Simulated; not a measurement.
The system is AsP.

```
As P
1.0
     1.84263    1.06384    3.32627
    -1.84263    1.06384    3.32627
     0.00000   -2.12769    3.32627
As P
1 1
Cartesian
  0.0000 0.0000 7.7089
  0.0000 0.0000 2.2700
```

The cell comes from a database or a generator and needn't be the stable form of this composition.

Base run:

```yaml
Program: an electronic-structure code
Functional: HSE06 form with a typed share of exact exchange
Potentials_or_basis: built-in PAW
Cutoff: "420 eV (not typed: the program's choice for these potentials)"
k_mesh: 5 × 5 × 5
Occupations: fermi-dirac, width 0.05 eV
Spin: no spin polarisation
```

Its results: band gap on the k mesh 0.46 eV, indirect (least direct gap 0.99 eV); pressure -3.4 GPa; largest force 0.515 eV/Å.

Question: After a change of settings the same cell gave: band gap on the k mesh 0.60 eV, indirect (least direct gap 1.13 eV); pressure -5.1 GPa; largest force 0.691 eV/Å. Which change was it?
A. screening (1/å) from 0.2 to 0.15
B. screening (1/å) from 0.2 to 0.3
C. screening (1/å) from 0.2 to 0.1
D. share of exact exchange from 0.25 to 0.4

Answer: D.

Caveats: odd divisions of the mesh miss points on the zone boundary, where band edges often lie, so the gap on the mesh can be too wide; the PAW data sets come from PBE, with cores solved anew for the run's functional, which leaves a small shift of forces and pressure; the thresholds are loose for stress.

Run times: 6 timed runs behind this (inputs of 2 atoms) needed 9.2 to 12 s of wall time each (median 10 s), on 2 threads of Intel Xeon 6975P-C (Granite Rapids). Launch command: `dft run input.yaml --threads 2 --pin off --max-ram 5632MiB --backend cpu --events-out ev --progress --plain --runs-dir out`. The hosts were shared, so the times are rough. The program was a development build.
